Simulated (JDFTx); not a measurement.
# AlCu (P-1) in JDFTx: a series of runs, part 2 of 2

JDFTx 1.7.0 (patched build). Earlier steps stand in the parts before.

### Step 4. Single point, PBE+U

Input file AlCu.in:

```
include AlCu.lattice
coords-type Lattice
include AlCu.ionpos

ion-species pseudo/Cu.upf
ion-species pseudo/Al.upf
elec-cutoff 46 368
elec-ex-corr gga-PBE
kpoint-folding 2 1 1
elec-smearing Fermi 0.0018374661
elec-n-bands 68
add-U Cu d 0.220496
electronic-SCF nIterations 100 energyDiffThreshold 1e-09
electronic-minimize nIterations 30 energyDiffThreshold 1e-7
converge-empty-states yes
forces-output-coords Cartesian

dump-name run.$VAR
dump End Ecomponents EigStats BandEigs Kpoints Forces Stress RhoAtom
```

Input file AlCu.lattice:

```
lattice \
    7.6642035141     3.7989250844     3.8197119928 \
    0.0000000000    11.3131510230     3.9482418663 \
    0.0000000000     0.0000000000    10.6143478919
```

Input file AlCu.ionpos:

```
ion Cu     0.1090464200     0.2274545600     0.5543746400 1
ion Cu     0.8909535800     0.7725454400     0.4456253600 1
ion Cu     0.2603027900     0.7584930400     0.7241683700 1
ion Cu     0.7396972100     0.2415069600     0.2758316300 1
ion Cu     0.0000000000     0.0000000000     0.0000000000 1
ion Al     0.3768320900     0.0062290800     0.2394082900 1
ion Al     0.6231679100     0.9937709200     0.7605917100 1
ion Al     0.1548502900     0.5395164400     0.1504225900 1
ion Al     0.8451497100     0.4604835600     0.8495774100 1
ion Al     0.5000000000     0.5000000000     0.5000000000 1
```

Potentials or basis: PseudoDojo-SR-PBE-0.5-standard with smoothed tails.

Started as:

```bash
$ jdftx -c 1 -i AlCu.in -o AlCu.out
```

The program printed:

```text
*************** JDFTx 1.7.0 (patched build) ***************

Input parsed successfully to the following command list (including defaults):

add-U 	Cu d 0.220496
basis kpoint-dependent
converge-empty-states yes
coords-type Lattice
core-overlap-check vector
coulomb-interaction Periodic
davidson-band-ratio 1.1
dump End Forces BandEigs EigStats RhoAtom Ecomponents Stress Kpoints
dump-name run.$VAR
elec-cutoff 46 368
elec-eigen-algo Davidson
elec-ex-corr gga-PBE
elec-n-bands 68 1
elec-smearing Fermi 0.00183747
electronic-minimize  \
	dirUpdateScheme      FletcherReeves \
	linminMethod         DirUpdateRecommended \
	nIterations          30 \
	history              15 \
	knormThreshold       0 \
	maxThreshold         no \
	energyDiffThreshold  1e-07 \
	nEnergyDiff          2 \
	convergeAll          no \
	alphaTstart          1 \
	alphaTmin            1e-10 \
	updateTestStepSize   yes \
	alphaTreduceFactor   0.1 \
	alphaTincreaseFactor 3 \
	nAlphaAdjustMax      3 \
	wolfeEnergy          0.0001 \
	wolfeGradient        0.9 \
	abortOnFailedStep    no \
	fdTest               no
electronic-scf  \
	nIterations	100 \
	energyDiffThreshold	1e-09 \
	residualThreshold	1e-07 \
	mixFraction	0.5 \
	qMetric	0.8 \
	history	10 \
	nEigSteps	2 \
	eigDiffThreshold	1e-08 \
	mixedVariable	Density \
	qKerker	0.8 \
	qKappa	-1 \
	verbose	no \
	mixFractionMag	1.5
exchange-regularization WignerSeitzTruncated
fluid None
fluid-ex-corr lda-TF lda-PZ
fluid-gummel-loop 10 1.000000e-05
fluid-minimize  \
	dirUpdateScheme      PolakRibiere \
	linminMethod         DirUpdateRecommended \
[... 203 lines left out ...]
SCF: Cycle:  3   F: -938.133895096026436   dF: -1.114e-03   |Residual|: 8.824e-03   |deigs|: 1.820e-03
	FillingsUpdate:  mu: +0.460982276  nElectrons: 110.000000
SCF: Cycle:  4   F: -938.134013317940003   dF: -1.182e-04   |Residual|: 4.114e-03   |deigs|: 5.102e-04
	FillingsUpdate:  mu: +0.461005981  nElectrons: 110.000000
SCF: Cycle:  5   F: -938.134023928009015   dF: -1.061e-05   |Residual|: 1.279e-03   |deigs|: 2.205e-04
	FillingsUpdate:  mu: +0.461031751  nElectrons: 110.000000
SCF: Cycle:  6   F: -938.134028644793261   dF: -4.717e-06   |Residual|: 4.873e-04   |deigs|: 9.378e-05
	FillingsUpdate:  mu: +0.461033071  nElectrons: 110.000000
SCF: Cycle:  7   F: -938.134030123986236   dF: -1.479e-06   |Residual|: 1.921e-04   |deigs|: 6.920e-05
[... 7 lines left out ...]
SCF: Cycle: 11   F: -938.134031241297066   dF: -6.814e-08   |Residual|: 1.518e-05   |deigs|: 4.790e-05
	FillingsUpdate:  mu: +0.461035130  nElectrons: 110.000000
SCF: Cycle: 12   F: -938.134031274391305   dF: -3.309e-08   |Residual|: 1.044e-05   |deigs|: 5.400e-05
	FillingsUpdate:  mu: +0.461035077  nElectrons: 110.000000
SCF: Cycle: 13   F: -938.134031290154667   dF: -1.576e-08   |Residual|: 6.554e-06   |deigs|: 5.869e-05
	FillingsUpdate:  mu: +0.461035029  nElectrons: 110.000000
SCF: Cycle: 14   F: -938.134031297871161   dF: -7.716e-09   |Residual|: 3.086e-06   |deigs|: 5.902e-05
	FillingsUpdate:  mu: +0.461035021  nElectrons: 110.000000
SCF: Cycle: 15   F: -938.134031301791424   dF: -3.920e-09   |Residual|: 6.353e-06   |deigs|: 6.825e-05
	FillingsUpdate:  mu: +0.461035011  nElectrons: 110.000000
SCF: Cycle: 16   F: -938.134031303743427   dF: -1.952e-09   |Residual|: 5.714e-06   |deigs|: 7.220e-05
	FillingsUpdate:  mu: +0.461035023  nElectrons: 110.000000
SCF: Cycle: 17   F: -938.134031304680434   dF: -9.370e-10   |Residual|: 9.077e-06   |deigs|: 7.891e-05
	FillingsUpdate:  mu: +0.461034979  nElectrons: 110.000000
SCF: Cycle: 18   F: -938.134031305199528   dF: -5.191e-10   |Residual|: 5.026e-06   |deigs|: 8.092e-05
SCF: Converged (|Delta E|<1.000000e-09 for 2 iters).

Setting wave functions to eigenvectors of Hamiltonian
Converging empty states (this may take a while): |deigs|: 1.020e-03

# Stress tensor in Cartesian coordinates [Eh/a0^3]:
[ -8.41472e-05   0.00010712 -5.75412e-05  ]
[   0.00010712 -0.000276756 -0.000224677  ]
[ -5.75412e-05 -0.000224677  0.000109377  ]

# Ionic positions in lattice coordinates:
ion Cu   0.109046420000000   0.227454560000000   0.554374640000000 1
ion Cu   0.890953580000000   0.772545440000000   0.445625360000000 1
ion Cu   0.260302790000000   0.758493040000000   0.724168370000000 1
ion Cu   0.739697210000000   0.241506960000000   0.275831630000000 1
ion Cu   0.000000000000000   0.000000000000000   0.000000000000000 1
ion Al   0.376832090000000   0.006229080000000   0.239408290000000 1
ion Al   0.623167910000000   0.993770920000000   0.760591710000000 1
ion Al   0.154850290000000   0.539516440000000   0.150422590000000 1
ion Al   0.845149710000000   0.460483560000000   0.849577410000000 1
ion Al   0.500000000000000   0.500000000000000   0.500000000000000 1

# Forces in Cartesian coordinates:
force Cu   0.000771180632847   0.004364664542347   0.001963128559352 1
force Cu  -0.000771180632847  -0.004364664542347  -0.001963128559352 1
force Cu   0.004245795280892  -0.003972543276600  -0.006669601709914 1
force Cu  -0.004245795280892   0.003972543276600   0.006669601709914 1
force Cu   0.000000000000000   0.000000000000000   0.000000000000000 1
force Al  -0.001625440915729   0.006959539694670   0.005145116768115 1
force Al   0.001625440915729  -0.006959539694670  -0.005145116768115 1
force Al  -0.000816084741459  -0.000526886489776   0.000013628025872 1
force Al   0.000816084741459   0.000526886489776  -0.000013628025872 1
force Al   0.000000000000000   0.000000000000000   0.000000000000000 1

# Energy components:
   Eewald =     -464.9939611643837338
       EH =      420.9901510659196333
     Eloc =    -1068.1905778902487327
      Enl =     -165.1488319275994172
      Exc =     -122.2840482630592760
 Exc_core =       21.6075212147110278
       KE =      439.8328211309783455
        U =        0.0537030676801150
-------------------------------------
     Etot =     -938.1332227660020635
       TS =        0.0008085391974877
-------------------------------------
        F =     -938.1340313051995281

IonicMinimize: Iter:   0  F: -938.134031305199528  |grad|_K:  3.467e-03
IonicMinimize: None of the convergence criteria satisfied after 0 iterations.

#--- Lowdin population analysis ---
# oxidation-state Cu +0.622 +0.622 +0.619 +0.619 +0.580
# oxidation-state Al -0.552 -0.552 -0.427 -0.427 -0.430

Dumping 'run.eigStats' ...
	eMin: -3.688686 at state 1 ( [ +0.500000 +0.000000 +0.000000 ] spin 0 )
	HOMO: +0.455879 at state 0 ( [ +0.000000 +0.000000 +0.000000 ] spin 0 )
	mu  : +0.461035
	LUMO: +0.466183 at state 1 ( [ +0.500000 +0.000000 +0.000000 ] spin 0 )
	eMax: +0.746522 at state 1 ( [ +0.500000 +0.000000 +0.000000 ] spin 0 )
	HOMO-LUMO gap: +0.010304
	Optical gap  : +0.031724 at state 1 ( [ +0.500000 +0.000000 +0.000000 ] spin 0 )
Done!
[note: the HOMO, LUMO and gaps printed at the end count levels as full or empty at half filling, so they show a gap where a level is partly filled]
```

These settings aren't checked as converged: the numbers below hold their error.

What came out:

```yaml
Free_energy: -25527.9275 eV
Pressure: 2.5 GPa
Largest_force: 0.455 eV/Å
Band_gap_on_the_k_mesh: none (metal or under the smearing width)
Loewdin_charges: Cu +0.62, +0.58; Al -0.55, -0.43 e
```

Caveat: the k mesh is coarse (spacing up to 1.12 Å⁻¹), so the values aren't converged; the atomic charges don't sum to the cell's charge; U without spin polarisation on a metal has little footing; the U is typed as a test and isn't derived for this compound.

### Step 5. Single point, PBE+U

AlCu.in: that of step 4 with these lines changed.

```diff
@@ -11,3 +11,3 @@
 elec-n-bands 68
-add-U Cu d 0.220496
+add-U Cu d 0.293995
 electronic-SCF nIterations 100 energyDiffThreshold 1e-09
@@ -18,2 +18,2 @@
 dump-name run.$VAR
-dump End Ecomponents EigStats BandEigs Kpoints Forces Stress RhoAtom
+dump End Ecomponents EigStats BandEigs Kpoints Forces Stress RhoAtom ElecDensity Dtot KEdensity
```

AlCu.lattice is that of step 4.

AlCu.ionpos is that of step 4.

Potentials or basis: PseudoDojo-SR-PBE-0.5-standard with smoothed tails.

Started as:

```bash
$ jdftx -c 1 -i AlCu.in -o AlCu.out
```

The program printed:

```text
*************** JDFTx 1.7.0 (patched build) ***************

Input parsed successfully to the following command list (including defaults):
[... the input with its defaults ...]

---------- Setting up symmetries ----------

Found 2 point-group symmetries of the bravais lattice
Found 2 space-group symmetries with basis
Applied RMS atom displacement 0 bohrs to make symmetries exact.

---------- Initializing the Grid ----------
R =
[       7.6642      3.79893      3.81971  ]
[            0      11.3132      3.94824  ]
[            0            0      10.6143  ]
unit cell volume = 920.331
G =
[   0.819809   -0.27529  -0.192619  ]
[          0   0.555388  -0.206589  ]
[          0          0   0.591952  ]
Minimum fftbox size, Smin = [  68  104  104  ]
Chosen fftbox size, S = [  70  108  108  ]

---------- Initializing tighter grid for wavefunction operations ----------
R =
[       7.6642      3.79893      3.81971  ]
[            0      11.3132      3.94824  ]
[... 138 lines left out ...]
force Al  -0.001656173494981   0.007150369001655   0.005007756671949 1
force Al   0.001656173494981  -0.007150369001655  -0.005007756671949 1
force Al  -0.000812633263853  -0.000630258120060  -0.000192353744577 1
force Al   0.000812633263853   0.000630258120060   0.000192353744577 1
force Al   0.000000000000000   0.000000000000000   0.000000000000000 1

# Energy components:
   Eewald =     -464.9939611643837338
       EH =      421.5400847501952057
     Eloc =    -1068.8568346234774253
      Enl =     -165.2598417199677954
      Exc =     -122.3313333572635742
 Exc_core =       21.6075212147110278
       KE =      440.1141315286523650
        U =        0.0639432158619247
-------------------------------------
     Etot =     -938.1162901556720044
       TS =        0.0008246696413117
-------------------------------------
        F =     -938.1171148253133651

IonicMinimize: Iter:   0  F: -938.117114825313365  |grad|_K:  3.483e-03
IonicMinimize: None of the convergence criteria satisfied after 0 iterations.

#--- Lowdin population analysis ---
# oxidation-state Cu +0.611 +0.611 +0.609 +0.609 +0.571
# oxidation-state Al -0.542 -0.542 -0.422 -0.422 -0.423

Dumping 'run.eigStats' ...
	eMin: -3.681845 at state 1 ( [ +0.500000 +0.000000 +0.000000 ] spin 0 )
	HOMO: +0.455048 at state 0 ( [ +0.000000 +0.000000 +0.000000 ] spin 0 )
	mu  : +0.460156
	LUMO: +0.465253 at state 1 ( [ +0.500000 +0.000000 +0.000000 ] spin 0 )
	eMax: +0.746661 at state 1 ( [ +0.500000 +0.000000 +0.000000 ] spin 0 )
	HOMO-LUMO gap: +0.010205
	Optical gap  : +0.031867 at state 1 ( [ +0.500000 +0.000000 +0.000000 ] spin 0 )
WARNING: the last solve of the electrons (or of bands or displaced states from it) ended unconverged.
Done!
[note: the HOMO, LUMO and gaps printed at the end count levels as full or empty at half filling, so they show a gap where a level is partly filled]
```

Hardware: 1 thread of Arm Neoverse V1, shared host.

These settings aren't checked as converged: the numbers below hold their error.

What came out:

```
Free energy            : -25527.4672 eV
Pressure               : 2.6 GPa
Largest force          : 0.457 eV/Å
Band gap on the k mesh : none (metal or under the smearing width)
Loewdin charges        : Cu +0.61, +0.57; Al -0.54, -0.42 e
```

Caveat: the k mesh is coarse (spacing up to 1.12 Å⁻¹), so the values aren't converged; the atomic charges don't sum to the cell's charge; the empty levels aren't tightly converged; U without spin polarisation on a metal has little footing; the U is typed as a test and isn't derived for this compound.
